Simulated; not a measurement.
**Electrostatic potentials at the O nuclei in MgH2Se2O6**

Cell: a computed structure from the Materials Project (it need not be an observed phase).

Space group P2_1/c (No. 14); a = 5.6894, b = 5.3266, c = 10.8008 Å, β = 120.94°.

| site | Wyckoff | site symmetry | x | y | z |
| --- | --- | --- | --- | --- | --- |
| Mg | 2a | -1 | 0.0000 | 0.5000 | 0.5000 |
| H | 4e | 1 | 0.2986 | 0.0454 | 0.5284 |
| Se | 4e | 1 | 0.6833 | 0.3198 | 0.6648 |
| O11 | 4e | 1 | 0.8299 | 0.0825 | 0.7829 |
| O15 | 4e | 1 | 0.7499 | 0.2468 | 0.5308 |
| O19 | 4e | 1 | 0.3188 | 0.2211 | 0.5700 |

One atom of each set is listed.

The numbers come from a DFT calculation (PBE, plane waves and PAW, scalar-relativistic, 420 eV cutoff, Γ-centred 5×4×3 k-points, Fermi–Dirac smearing 0.02 eV).

The potential at a nucleus is that of all electrons and the other nuclei. A higher potential binds the core electrons more strongly, so differences between sites of one element are the initial-state part of core-level shifts.

Q: Rank the O sites by the potential at the nucleus, lowest first, and give each against the lowest.
A. O11: 1 Se at 1.68 Å, 1 Mg at 2.07 Å, angle 141°
B. O15: 1 Se at 1.72 Å, 1 Mg at 2.11 Å; also 1 H at 1.65 Å
C. O19: 1 H at 1.02 Å, 1 Se at 1.85 Å, 1 Mg at 2.16 Å

A: A (0.00 V), B (0.09 V), C (0.81 V).

Timing: the run behind this (22 atoms in its input) took 62 s (wall time) on one thread of Arm Neoverse V2. The command was `dft run input.yaml --threads 1 --pin off --max-ram 2560MiB --backend cpu --events-out ev --progress --plain --runs-dir out`. The host was shared, and the program was a development build.
